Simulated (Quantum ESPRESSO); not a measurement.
V:

```
V
1.0
     2.60429    0.00000    0.00000
    -1.30215    2.25538    0.00000
     0.00000    0.00000    4.72334
V
2
Direct
  0.33333 0.66667 0.25000
  0.66667 0.33333 0.75000
```

This isn't the form of V at room conditions, which is bcc.

Base run:

- Program: Quantum ESPRESSO 7.5
- Functional: PBEsol
- Potentials or basis: GBRV 1.5 PBEsol
- Cutoff: 612 eV
- Density cutoff: 4898 eV
- k mesh: 12 × 12 × 6
- Occupations: fermi-dirac, width 0.05 eV
- Spin: collinear spin, antiferromagnetic start
- Starting moments: [2.0, -2.0] μB

Its results: band gap on the k mesh none (metal or under the smearing width); pressure -7.4 GPa; net moment 0.00 μB per cell.

Problem. The run is repeated on the same cell with these changes: hubbard terms from none to V d U = 3 eV. What comes out?

Solution. Band gap on the k mesh none (metal or under the smearing width); pressure 28.7 GPa; net moment 0.00 μB per cell; site moments V +2.40, -2.41 μB.

Caveats: the pressure on the cell as given is tens of GPa (some runs); the U is typed as a test and isn't derived for this compound (some runs).

Not every run made on this cell is shown here.

Wall times with 2 atoms in the input: PBEsol single point, 26 s; PBEsol+U single point, 79 s. They ran on 2 MPI ranks of Intel Xeon 6975P-C (Granite Rapids). Launch command of the longer: `OMP_NUM_THREADS=1 mpirun -n 2 pw.x -nk 2 -in pw.in > pw.out`. The times give a sense of scale, and aren't a controlled comparison. The hosts were shared, so the times are rough.
